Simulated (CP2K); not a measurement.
# TiNi under changes of volume

One of the cells (13.684 Å³/atom); the others are scaled copies at fixed shape and fractional positions:

```
CELL_PARAMETERS angstrom
2.88370 0.00000 0.00000
0.00000 4.10620 0.00000
-0.64457 0.00000 4.62268
ATOMIC_POSITIONS crystal
Ni 0.03870 0.75000 0.17480
Ni 0.96130 0.25000 0.82520
Ti 0.58870 0.25000 0.28160
Ti 0.41130 0.75000 0.71840
```

- Program: CP2K 2026.2
- Functional: PBEsol
- Potentials or basis: GTH_POTENTIALS Ni GTH-PBE-q18, Ti GTH-PBE-q12; TZVP-MOLOPT-SR-GTH basis
- Density cutoff: 8163 eV
- k mesh: 9 × 7 × 6
- Occupations: fermi-dirac, width 0.05 eV
- Spin: collinear spin, ferromagnetic start
- Starting moments: [1.0, 1.0, 1.0, 1.0] μB

```tsv
volume (Å³/atom)	energy over the lowest point (meV/atom)	pressure (GPa)	largest force (eV/Å)
12.863	5.65	5.4	0.269
13.137	0.00	1.3	0.180
13.411	1.27	-2.3	0.112
13.684	8.07	-5.6	0.147
13.958	?	?	?
14.232	36.91	-11.1	0.206
14.505	57.92	-13.4	0.231
```

Q: What does the run at 13.958 Å³/atom give?

A: Energy over the lowest point 20.13 meV/atom; pressure -8.5 GPa; largest force 0.178 eV/Å.

Worked out: A Birch-Murnaghan fit of order 3 (a polynomial in V^(-2/3)) to the other rows has its minimum at 13.23 Å³/atom with B0 = V·E''(V) = 178 GPa and B' = 4.4 at fixed shape and positions, which overstates the stiffness. It gives 20.17 meV/atom at 13.958 Å³/atom, against the run's 20.13, and -dE/dV = -8.5 GPa, against -8.5.

Energies are extrapolated to zero smearing.

Caveats: the potentials were made for another functional, which shifts forces and pressure; the basis of atomic orbitals isn't converged, which shifts pressures, moduli and gaps.

Timing: 7 timed runs behind this (PBEsol single point; inputs of 4 atoms) took 2.2 to 3.5 min of wall time each (median 2.3 min), on 3 MPI ranks of Arm Neoverse V1. Launch command: `OMP_NUM_THREADS=1 mpirun -n 3 cp2k.psmp -i tini_eos.inp -o tini_eos.out`. The hosts were shared with other jobs.
